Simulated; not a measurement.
Level of theory: DFT PBE, scalar-relativistic, plane waves, PAW. Settings: cutoff 420 eV, Γ-centred meshes spaced at most about 0.3 Å⁻¹, and about 0.25 Å⁻¹ or finer for metals (2π included), Gaussian smearing. No spin polarisation.

All energies are static (0 K, no zero-point motion).

Question: Order these relaxed structures of LuSb by energy, lowest first, with the energy over the lowest of them.
A.

```cif
data_structure
_symmetry_space_group_name_H-M 'P-6m2'
_symmetry_Int_Tables_number 187
_cell_length_a 4.2028
_cell_length_b 4.2028
_cell_length_c 3.8293
_cell_angle_alpha 90.000
_cell_angle_beta 90.000
_cell_angle_gamma 120.000
_cell_volume 58.58
loop_
_atom_site_label
_atom_site_type_symbol
_atom_site_symmetry_multiplicity
_atom_site_Wyckoff_symbol
_atom_site_fract_x
_atom_site_fract_y
_atom_site_fract_z
_atom_site_occupancy
Lu1 Lu 1 e 0.66667 0.33333 0.00000 1
Sb1 Sb 1 b 0.00000 0.00000 0.50000 1
```

B.

```cif
data_structure
_symmetry_space_group_name_H-M 'Fm-3m'
_symmetry_Int_Tables_number 225
_cell_length_a 6.0926
_cell_length_b 6.0926
_cell_length_c 6.0926
_cell_angle_alpha 90.000
_cell_angle_beta 90.000
_cell_angle_gamma 90.000
_cell_volume 226.16
loop_
_atom_site_label
_atom_site_type_symbol
_atom_site_symmetry_multiplicity
_atom_site_Wyckoff_symbol
_atom_site_fract_x
_atom_site_fract_y
_atom_site_fract_z
_atom_site_occupancy
Lu1 Lu 4 a 0.00000 0.00000 0.00000 1
Sb1 Sb 4 b 0.50000 0.00000 0.00000 1
```

Answer: B (0 meV/atom), A (241 meV/atom). Forms: B rock salt type, Fm-3m; A tungsten carbide type, P-6m2. Counting Sb atoms around Lu (those within 1.25 times the shortest such distance or 1.15 times the sum of covalent radii): B has Lu 6; A has Lu 6. Origin: A, invented; B, reached from a Materials Project cell.

These runs have no spin–orbit coupling, which can matter for Sb. Cells relaxed within their symmetry can be saddle points. Some types were kept out of the candidates beforehand, so the set may lack a known form.
